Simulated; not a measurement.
Crystal: Ag.

```
Ag
1.0
     0.00000    2.04275    2.04275
     2.04275    0.00000    2.04275
     2.04275    2.04275    0.00000
Ag
1
Cartesian
  0.0000 0.0000 0.0000
```

Base run:

```yaml
Program: an electronic-structure code
Functional: revPBE
Potentials_or_basis: all-electron LAPW, scalar-relativistic
Cutoff: 240 eV (chosen from the basis error)
Basis_error_allowed: 0.001 eV/atom
k_mesh: 11 × 11 × 11
Occupations: fermi-dirac, width 0.05 eV
Spin: no spin polarisation
```

Its results: pressure 7.4 GPa.

Task: After a change of settings the same cell gave: pressure 4.4 GPa. Which change was it?
A. functional from revPBE to r2SCAN
B. functional from revPBE to PBE
C. functional from revPBE to LDA; occupations from fermi-dirac, width 0.05 eV to gaussian, width 0.02 eV

Result: B.

PBE binds more tightly than revPBE, so the same cell stands under less pressure.

Run times: 9 timed runs behind this took 3.4 to 7.5 s of wall time each (median 4.2 s), on one thread of various Arm Neoverse and Intel Xeon processors. The hosts were shared with other jobs. The program was a development build.
